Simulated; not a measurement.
This input for ThCu2P2 was spoiled on purpose:

```yaml
crystal:
  lattice:
    - [4.022896953959, 0.0, 0.0]
    - [-2.011448476979, 3.483930958936, 0.0]
    - [0.0, 0.0, 6.4902628349]
  atoms:
    - { symbol: Th, position: [0.0, 0.0, 0.0] }
    - { symbol: Cu, position: [0.3333333333333, 0.6666666666667, 0.6385894348] }
    - { symbol: Cu, position: [0.6666666666667, 0.3333333333333, 0.3614105652] }
    - { symbol: P, position: [0.3333333333333, 0.6666666666667, 0.2677436625] }
    - { symbol: P, position: [0.6666666666667, 0.3333333333333, 0.7322563375] }
basis:
  ecutwfc: 420
  ecutrho_ratio: 4
kpoints:
  mp_grid: { grid: [8, 8, 6] }
hamiltonian:
  xc: pbe
  hubbard: { sites: [{ species: Cu, l: g, u_eff: 30.0 }] }
scf:
  occupations: { method: gaussian, width: 0.05 }
  max_iter: 75
output:
  forces: true
  stress: true
```

Launched as:
```sh
dft run input.yaml --threads 4 --pin off --max-ram 8192MiB --backend cpu --events-out ev --progress --plain --runs-dir out
```

Question: What is wrong with it?

Answer: A U on a shell that isn't there. Against the sound input: hamiltonian.hubbard: {"sites": [{"species": "Cu", "l": "g", "u_eff": 30.0}]} (the cap on iterations is only a precaution).

What the program printed:

```
Error: YAML parse error: error: line 19 column 12: hamiltonian.hubbard: unknown variant `g`, expected one of `s`, `p`, `d`, `f`
  --> <input>:19:12
   |
```

The input was refused before any iteration. Run time: 0.02 s on 4 threads of Arm Neoverse V2 (shared host), peak memory 0.021 GiB. The run before the change (PBE, 420 eV, 8×8×6 mesh) gave:

| run | P (GPa) | gap on the mesh (eV) | cell moment (μB) | largest force component (eV/Å) |
| --- | --- | --- | --- | --- |
| sound | 0.0 | 0.12 | – | 0.007 |

The chain of runs began from a cell as deposited in COD, expanded in volume.
